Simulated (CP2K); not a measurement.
## Ni under changes of volume

One of the cells (10.597 Å³/atom); the others are scaled copies at fixed shape and fractional positions:

```xyz
1
Lattice="2.3967 0.0000 0.0000 -0.7989 2.2596 0.0000 -0.7989 -1.1298 1.9569" Properties=species:S:1:pos:R:3 pbc="T T T"
Ni    0.0000    0.0000    0.0000
```

This isn't the form of Ni at room conditions, which is fcc.

| Property | Result |
| --- | --- |
| Program | CP2K 2026.2 |
| Functional | PBEsol |
| Potentials or basis | GTH_POTENTIALS Ni GTH-PBE-q18; TZVP-MOLOPT-SR-GTH basis |
| Density cutoff | 8163 eV |
| k mesh | 13 × 13 × 13 |
| Occupations | fermi-dirac, width 0.05 eV |
| Spin | collinear spin, ferromagnetic start |
| Starting moments | [1.0] μB |

| volume (Å³/atom) | energy over the lowest point (meV/atom) | pressure (GPa) | moment (μB per cell) |
| --- | --- | --- | --- |
| 9.962 | 20.49 | 13.4 | 0.59 |
| 10.174 | ? | ? | ? |
| 10.385 | 0.13 | 2.5 | 0.61 |
| 10.597 | 0.00 | -2.0 | 0.62 |
| 10.809 | 5.58 | -6.1 | 0.63 |
| 11.021 | 16.22 | -9.7 | 0.64 |
| 11.233 | 29.23 | -12.8 | 0.64 |

Task: What does the run at 10.174 Å³/atom give?

Result: Energy over the lowest point 6.69 meV/atom; pressure 7.7 GPa; moment 0.60 μB per cell.

Worked out: A Birch-Murnaghan fit of order 3 (a polynomial in V^(-2/3)) to the other rows has its minimum at 10.48 Å³/atom with B0 = V·E''(V) = 225 GPa (rough, since the energies scatter). It gives 6.24 meV/atom at 10.174 Å³/atom, against the run's 6.69, and -dE/dV = 7.6 GPa, against 7.7. A straight line through the other rows of the moment, of slope 0.0418 μB per Å³/atom, gives 0.60 μB, against the run's 0.60.

Energies are extrapolated to zero smearing.

Caveats: the potentials were made for another functional, which shifts forces and pressure; the basis of atomic orbitals isn't converged, which shifts pressures, moduli and gaps.

Timing: 7 timed runs behind this (PBEsol single point) took 2.9 to 4.5 min of wall time each (median 3 min), on one thread of AMD EPYC 7R32 (Zen 2). Launch command: `OMP_NUM_THREADS=1 cp2k.psmp -i ni_eos.inp -o ni_eos.out`. The hosts were shared, so the times are rough.
